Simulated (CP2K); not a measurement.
Runs of CP2K 2026.2 on CuPd (Skaergaardite). The structure is cubic, space group Pm-3m (No. 221). The conventional cell has a = 2.988 Å, b = 2.988 Å, c = 2.988 Å, α = 90.00°, β = 90.00°, γ = 90.00°. Pd (site symmetry m-3m) is surrounded by 8 Cu at 2.59 Å. Around Cu (site symmetry m-3m) lie 8 Pd at 2.59 Å. 

```csv
level,cutoff radius of the dispersion sum (A),gap on the mesh (eV),pressure (GPa)
revPBE,-,none,9.1
revPBE+D3,20,none,-0.5
revPBE+D3(BJ),20,none,-5.9
revPBE+D4,20,none,(b)
revPBE+D3(BJ)+ATM,20,none,(a)
```

Alike in all rows: task single point; potentials or basis POTENTIAL_UZH Pd GTH-PBE-q18, Cu GTH-PBE-q11; TZVP-MOLOPT-PBE-GTH basis; no spin polarisation; cell as given; k mesh 9 × 9 × 9; smearing fermi-dirac 0.05 eV.

Question: Fill in the values left out.

Answer: (a) -4.4; (b) -1.0.

Caveats: the potentials were made for another functional, which shifts forces and pressure; the basis of atomic orbitals isn't converged, which shifts pressures, moduli and gaps; pairwise dispersion overbinds metals, which lowers pressure and volume (some runs).

A k mesh can miss the band edges, and the runs leave out spin-orbit coupling on Pd.

A gap of «none» marks a metal or a gap under the smearing width.

Run times: 5 timed runs behind this (inputs of 2 atoms) needed 2 to 2.2 min of wall time each (median 2.1 min), on one thread of Arm Neoverse V2. For example: revPBE+D4 single point, 2 min; revPBE+D3(BJ) single point, 2.1 min. The times give a sense of scale, and aren't a controlled comparison. The hosts were shared with other jobs, which can slow a run.
